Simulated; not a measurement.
# InGaN₂: zone-centre modes

Theory: DFT PBEsol, scalar-relativistic, plane waves, PAW. Settings: plane waves to 420 eV, k-mesh 12×12×4 (Γ-centred), Gaussian smearing 0.03 eV. No spin polarisation.

The undisturbed cell (relaxed at this level; it needn't be the usual structure):

```
In Ga N
1.0
     3.35356    0.00000    0.00000
    -1.67678    2.90426    0.00000
     0.00000    0.00000   10.99943
In Ga N
2 2 4
Direct
  0.00000 0.00000 0.49856
  0.00000 0.00000 0.99856
  0.66667 0.33333 0.24796
  0.66667 0.33333 0.74796
  0.66667 0.33333 0.07300
  0.66667 0.33333 0.57300
  0.00000 0.00000 0.30128
  0.00000 0.00000 0.80128
```

Harmonic modes by finite displacements of 0.02 Å, without the LO–TO term. The cell doubles the primitive one, so its zone centre also holds the primitive cell's point q = (0, 0, 1/2).

**Question.** At this geometry, is the structure stable against these modes?

**Answer.** Yes: no mode is imaginary beyond 10 cm⁻¹, and only the three translations lie near zero.

**Question.** List the wavenumbers in cm⁻¹.

**Answer.** 0, 0, 0, 65, 65, 94, 94, 105, 105, 172, 214, 275, 441, 441, 442, 442, 495, 528, 528, 528, 528, 599, 646, 693.

Cost: 1 run of about 9.6 core-minutes, on Arm Neoverse V1 (shared hosts).